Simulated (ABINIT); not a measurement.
Runs of ABINIT 10.8.3 (patched build) on Li2Se. It takes space group Fm-3m (No. 225, cubic). The conventional cell has a = 6.005 Å, b = 6.005 Å, c = 6.005 Å, α = 90.00°, β = 90.00°, γ = 90.00°. Se (site symmetry m-3m) is surrounded by 8 Li at 2.60 Å. Li (site symmetry -43m) is surrounded by 4 Se at 2.60 Å. 

| task | level | potentials or basis | k mesh | cutoff (eV) | smearing | atom with the dipole | nucleus | dipole directions | fine-grid cutoff | electron-positron correlation | gap on the mesh (eV) | pressure (GPa) |
| --- | --- | --- | --- | --- | --- | --- | --- | --- | --- | --- | --- | --- |
| single point | LDA | PseudoDojo NC SR LDA v0.4.1 standard | 6 × 6 × 6 | 1088 | fermi-dirac 0.05 eV | - | - | - | - | - | 2.81 | -2.7 |
| single point | PBE | PseudoDojo NC SR PBE v0.4.1 standard | 6 × 6 × 6 | 1088 | fermi-dirac 0.05 eV | - | - | - | - | - | (a) | -0.1 |
| positron lifetime | LDA | JTH PAW LDA v2.0 | 6 × 6 × 6 | 354 | fermi-dirac 0.05 eV | - | - | - | 707.496 eV | Boronski-Nieminen GGA | 2.80 | (b) |
| positron lifetime | PBEsol | JTH PAW PBE v2.0 | 6 × 6 × 6 | 354 | fermi-dirac 0.05 eV | - | - | - | 707.496 eV | Boronski-Nieminen GGA | 2.83 | -1.0 |
| optical spectrum | LDA | PseudoDojo NC SR LDA v0.4.1 standard | 6 × 6 × 6, with 4 shifts | 1088 | fixed | - | - | - | - | - | - | -2.7 |
| effective masses | PBEsol | unnamed-code PAW PBE default generated set, frozen core | 6 × 6 × 6 | 327 | fixed | - | - | - | 653.073 eV | - | - | (c) |

Alike in all rows: no spin polarisation; cell as given.

**Question.** Estimate the missing entries.

**Answer.** (a) 2.98; (b) -2.8; (c) -1.2.

Caveats: the PAW basis is incomplete for the positron (some runs); the PAW data sets were made with another functional, which shifts forces and pressure a little (some runs); spectra need much finer meshes, so this one isn't converged (some runs).

A k mesh can miss the band edges, and the runs leave out spin-orbit coupling on Se.

Not every run made on this cell is shown here.

Cost: 6 timed runs behind this (inputs of 3 atoms) needed 6.6 s to 2.6 min of wall time each (median 35 s), on one thread of Arm Neoverse V1 or Arm Neoverse V2. For example: LDA single point, 34 s; PBE single point, 36 s. This isn't a like-for-like benchmark. The hosts were shared with other jobs.
